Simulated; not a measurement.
This session for an optical spectrum of CdF₂, space group Fm-3m with the program's Python interface holds a mistake.

`cdf2.extxyz`
```text
3
Lattice="0.0 2.694 2.694 2.694 0.0 2.694 2.694 2.694 0.0" Properties=species:S:1:pos:R:3 pbc="T T T"
Cd    0.00000000    0.00000000    0.00000000
F     1.34700000    1.34700000    1.34700000
F     4.04100000    4.04100000    4.04100000
```

The cells in order, each with its output:

```python
import dft as az
import matplotlib.pyplot as plt
import numpy as np
```

```python
structure = az.Crystal.from_extxyz("cdf2.extxyz")

structure.resolved().tree()["lattice"]
```

    ((0.0, 2.694, 2.694), (2.694, 0.0, 2.694), (2.694, 2.694, 0.0))

```python
calc = (
    structure.calculation()
    .functional("pbe")
    .pseudopotentials("paw")
    .basis(38 * az.Ry)
    .kpoints(6, 6, 6)
    .occupations("fermi_dirac")
    .optics(energy_step=0.1, nscf_kmesh=(7, 7, 7), broadening_width=0.1, spectra_wanted_up_to=6)
)
done = calc.run(cores=2, threads=1)
spectra = done.optics()
energy, filling = np.asarray(spectra.photon_energy_ev), spectra.band_filling
gapped = filling.kind == "insulating"
eps1 = np.asarray(filling.eps1 if gapped else filling.eps1_interband)[:3].mean(axis=0)
eps2 = np.asarray(filling.eps2 if gapped else filling.eps2_interband)[:3].mean(axis=0)
print("filling:", filling.kind, "- valid up to", round(spectra.valid_up_to_ev, 2), "eV,", spectra.n_bands, "bands")
top = min(10, spectra.valid_up_to_ev)
# mean of xx, yy and zz; between bands only where the bands are partly filled
shown = energy <= top
plt.figure(figsize=(4.8, 3.2))
plt.plot(energy[shown], eps1[shown], label="eps1")
plt.plot(energy[shown], eps2[shown], label="eps2")
plt.xlabel("photon energy (eV)")
plt.legend()
plt.tight_layout()
plt.savefig("optics.png", dpi=100)
peak = int(np.argmax(np.where(shown & (energy > 0.3), eps2, 0)))
print(f"strongest absorption at {energy[peak]:.2f} eV, eps2 = {eps2[peak]:.2f}")
if gapped:
    print("eps_inf, bands beyond those summed included:", np.round(filling.eps_inf[:3], 3))
print("f-sum electrons:", np.round(filling.get("f_sum_n_eff"), 3))
```

    Traceback (most recent call last):
      File "<cell 3>", line 10, in <module>
        done = calc.run(cores=2, threads=1)
    TypeError: Calculation.run() got an unexpected keyword argument 'cores'

Why does it end like this?

The fault: run() has no such keyword. The change:

```diff
--- before
+++ after
@@
 )
-done = calc.run(cores=2, threads=1)
+done = calc.run(threads=1)
 spectra = done.optics()
```

The cells in order, each with its output:

(earlier cells as before)

In [3]:
```python
calc = (
    structure.calculation()
    .functional("pbe")
    .pseudopotentials("paw")
    .basis(38 * az.Ry)
    .kpoints(6, 6, 6)
    .occupations("fermi_dirac")
    .optics(energy_step=0.1, nscf_kmesh=(7, 7, 7), broadening_width=0.1, spectra_wanted_up_to=6)
)
done = calc.run(threads=1)
spectra = done.optics()
energy, filling = np.asarray(spectra.photon_energy_ev), spectra.band_filling
gapped = filling.kind == "insulating"
eps1 = np.asarray(filling.eps1 if gapped else filling.eps1_interband)[:3].mean(axis=0)
eps2 = np.asarray(filling.eps2 if gapped else filling.eps2_interband)[:3].mean(axis=0)
print("filling:", filling.kind, "- valid up to", round(spectra.valid_up_to_ev, 2), "eV,", spectra.n_bands, "bands")
top = min(10, spectra.valid_up_to_ev)
# mean of xx, yy and zz; between bands only where the bands are partly filled
shown = energy <= top
plt.figure(figsize=(4.8, 3.2))
plt.plot(energy[shown], eps1[shown], label="eps1")
plt.plot(energy[shown], eps2[shown], label="eps2")
plt.xlabel("photon energy (eV)")
plt.legend()
plt.tight_layout()
plt.savefig("optics.png", dpi=100)
peak = int(np.argmax(np.where(shown & (energy > 0.3), eps2, 0)))
print(f"strongest absorption at {energy[peak]:.2f} eV, eps2 = {eps2[peak]:.2f}")
if gapped:
    print("eps_inf, bands beyond those summed included:", np.round(filling.eps_inf[:3], 3))
print("f-sum electrons:", np.round(filling.get("f_sum_n_eff"), 3))
```
```text
filling: insulating - valid up to 18.74 eV, 24 bands
strongest absorption at 10.00 eV, eps2 = 2.35
eps_inf, bands beyond those summed included: [2.944 2.944 2.944]
f-sum electrons: [6.804 6.804 6.804]
```

The starting cell is as deposited in a crystallographic database; the results hold for this polymorph, which needn't be the stable one. Independent-particle spectra on Kohn-Sham bands hold no excitons, and semilocal gaps are too small. Run time: 13 s on 1 thread of Arm Neoverse V2, on a shared host, peak memory 0.65 GiB.

(Lines on the test bed's own set-up are left out of the output.)
